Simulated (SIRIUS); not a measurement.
**MnSe: single point with PBEsol**

The system is MnSe.

```
Se Mn
1.0
     0.00000    2.91000    2.91000
     2.91000    0.00000    2.91000
     2.91000    2.91000    0.00000
Se Mn
1 1
Direct
  0.74046 0.76411 0.75328
  0.98277 0.00222 0.01638
```

The cell isn't the ideal one: atoms moved at random, drawn with an rms of 0.05 Å.

```
Program                                     : SIRIUS 7.12.0
Task                                        : single point
Functional                                  : PBEsol
Potentials or basis                         : PseudoDojo 0.4.1 PBEsol standard (scalar relativistic)
Cutoff                                      : 1307 eV
Density cutoff                              : 5227 eV
k mesh                                      : 8 × 8 × 8
Occupations                                 : fermi-dirac, width 0.05 eV
Spin                                        : collinear spin, ferromagnetic start
Starting moments                            : [0.0, 4.0] μB
Libxc names                                 : ["XC_GGA_X_PBE_SOL", "XC_GGA_C_PBE_SOL"]
Energy tol                                  : 1e-08 Ha
Density tol                                 : 1e-06
Mixer                                       : anderson
Mixing beta                                 : 0.5
Max scf                                     : 100
Radial cutoff for the potentials' integrals : 6.5 bohr
```

```yaml
Pressure: 0.0 GPa
Largest_force: 0.316 eV/Å
Band_gap_on_the_k_mesh: none (metal or under the smearing width)
Net_moment: 4.89 μB per cell
Absolute_moment: 4.89 μB per cell
```

Forces on the atoms (eV/Å):
```
Se   0.036  0.088 -0.301
Mn  -0.036 -0.088  0.301
```

Stress tensor (GPa, compression positive):
```
 0.09  1.26 -0.36
 1.26  0.08 -0.13
-0.36 -0.13 -0.02
```

Run time: 7.6 min on 4 threads of Intel(R) Xeon(R) 6975P-C (Granite Rapids), on a shared host, peak memory 3.4 GiB.

Caveat: a cell with one magnetic atom can't hold antiferromagnetic order, which such compounds often take; semilocal functionals often make such compounds metallic where correlation or magnetic order opens a gap, which also shifts bond lengths.
